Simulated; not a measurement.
# Zr₂Cu, one cell by several methods

```yaml
crystal:
  lattice:
    - [-1.61084, 1.61084, 5.58908]
    - [1.61084, -1.61084, 5.58908]
    - [1.61084, 1.61084, -5.58908]
  atoms:
    - { symbol: Zr, position: [0.34627, 0.34627, 0.00000] }
    - { symbol: Zr, position: [0.65373, 0.65373, 0.00000] }
    - { symbol: Cu, position: [0.00000, 0.00000, 0.00000] }
```

Atoms are numbered in the order listed.

The cell is the one relaxed in the Materials Project (mp-193), not relaxed further here; entries there can be hypothetical.

Spin polarisation is left out, and whether a magnetic state lies lower isn't shown here.

Levels of theory: DFT, r2SCAN, PAW with the program's default frozen-core files, scalar-relativistic; DFT, r2SCAN, all-electron LAPW, scalar-relativistic.

For PAW: a Γ-centred 16×16×16 k mesh, Fermi–Dirac smearing of 0.08 eV, cutoff 500 eV, no spin polarisation; the PAW files were made with PBE, and the program remakes their frozen cores for this functional. LAPW targets a basis error of 1 meV/atom. The runs share mesh, smearing and spin set-up. Plane-wave (PAW) pressures include the program's estimate of the Pulay term.

Stress and pressure are positive in compression.

Levels count from the Fermi level.

PAW results:

```json
{"quantity": "pressure (GPa)", "PAW": "-0.08"}
{"quantity": "stress xx (GPa)", "PAW": "-0.13"}
{"quantity": "stress zz (GPa)", "PAW": "0.02"}
{"quantity": "highest filled level at S (eV)", "PAW": "-0.267"}
{"quantity": "lowest empty level at S (eV)", "PAW": "0.347"}
{"quantity": "highest filled level at N (eV)", "PAW": "-0.501"}
{"quantity": "lowest empty level at N (eV)", "PAW": "0.383"}
{"quantity": "highest filled level at Γ (eV)", "PAW": "-0.465"}
{"quantity": "lowest empty level at Γ (eV)", "PAW": "0.449"}
```

**Question.** What does full-potential LAPW give for the same quantities?

**Answer.** 
```json
{"quantity": "pressure (GPa)", "LAPW": "-0.06"}
{"quantity": "stress xx (GPa)", "LAPW": "-0.11"}
{"quantity": "stress zz (GPa)", "LAPW": "0.04"}
{"quantity": "highest filled level at S (eV)", "LAPW": "-0.267"}
{"quantity": "lowest empty level at S (eV)", "LAPW": "0.347"}
{"quantity": "highest filled level at N (eV)", "LAPW": "-0.501"}
{"quantity": "lowest empty level at N (eV)", "LAPW": "0.383"}
{"quantity": "highest filled level at Γ (eV)", "LAPW": "-0.465"}
{"quantity": "lowest empty level at Γ (eV)", "LAPW": "0.449"}
```

Cost: of two timed runs behind this (inputs of 3 atoms), the shorter took 1.7 min of wall time and the longer 3.6 min, on one thread (processor not recorded). Launch command: `dft run input.yaml --threads 1 --pin off --max-ram 4096MiB --backend cpu --events-out ev --progress --plain --runs-dir out`. The program was a development build.
